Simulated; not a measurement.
KNi2S2:

```xyz
5
Lattice="-1.8955 1.8955 6.4145 1.8955 -1.8955 6.4145 1.8955 1.8955 -6.4145" Properties=species:S:1:pos:R:3 pbc="T T T"
Ni    1.8955    0.0000    3.2073
Ni    0.0000    1.8955    3.2073
K     0.0000    0.0000    0.0000
S     0.0000    0.0000    8.2106
S     0.0000    0.0000    4.6184
```

| Quantity | Value |
| --- | --- |
| Program | unnamed code |
| Task | relaxation of cell and atoms |
| Functional | PBEsol |
| Dispersion | D3(BJ) |
| Potentials or basis | built-in PAW |
| Cutoff | 420 eV (not typed: the program's choice for these potentials) |
| k mesh | 10 × 10 × 10 |
| Occupations | fermi-dirac, width 0.05 eV |
| Spin | collinear spin, ferromagnetic start |
| Starting moments | [1.0, 1.0, 0.0, 0.0, 0.0] μB |

At the start: volume 18.44 Å³/atom.

Q: Where does the relaxation end?

A: It ends after 8 steps and the volume is 16.21 Å³/atom (-12.1 %); space group I4/mmm (No. 139, to 0.05 Å); moment 0.00 μB per cell.

Step by step:
| step | energy change (eV) | largest force (eV/Å) | volume (Å³) |
| --- | --- | --- | --- |
| 1 | 0.0000 | 1.5449 | 92.19 |
| 2 | -0.3469 | 1.0176 | 86.86 |
| 3 | -0.5038 | 0.1183 | 79.52 |
| 4 | -0.5505 | 0.1669 | 81.56 |
| 5 | -0.5712 | 0.0476 | 81.45 |
| 6 | -0.5720 | 0.0360 | 80.85 |
| 7 | -0.5722 | 0.0005 | 81.04 |
| 8 | -0.5704 | 0.0002 | 81.04 |

Final structure:
```yaml
crystal:
  lattice:
    - [-1.84661, 1.84661, 5.94143]
    - [1.84661, -1.84661, 5.94143]
    - [1.84661, 1.84661, -5.94143]
  atoms:
    - { symbol: Ni, position: [0.25000, 0.75000, 0.50000] }
    - { symbol: Ni, position: [0.75000, 0.25000, 0.50000] }
    - { symbol: K, position: [0.00000, 0.00000, 0.00000] }
    - { symbol: S, position: [0.64768, 0.64768, 0.00000] }
    - { symbol: S, position: [0.35232, 0.35232, 0.00000] }
```

Caveat: the plane-wave basis is chosen anew once the cell has moved, so the energies of steps on either side of that aren't comparable; the volume moved by -12 % from the deposited cell, more than functionals usually miss; pairwise dispersion overbinds metals, which lowers pressure and volume; the PAW data sets come from PBE, with cores solved anew for the run's functional, which leaves a small shift of forces and pressure; the starting moments weren't kept.

Run time: the PBEsol+D3(BJ) cell relaxation behind this (5 atoms in its input) took 71 s of wall time on 2 threads of AMD EPYC 9R45 (Zen 5), with a peak memory of 0.84 GiB. Command: `dft run input.yaml --threads 2 --pin off --max-ram 5632MiB --backend cpu --events-out ev --progress --plain --runs-dir out`. The host was shared, so the time is rough. The program was a development build.
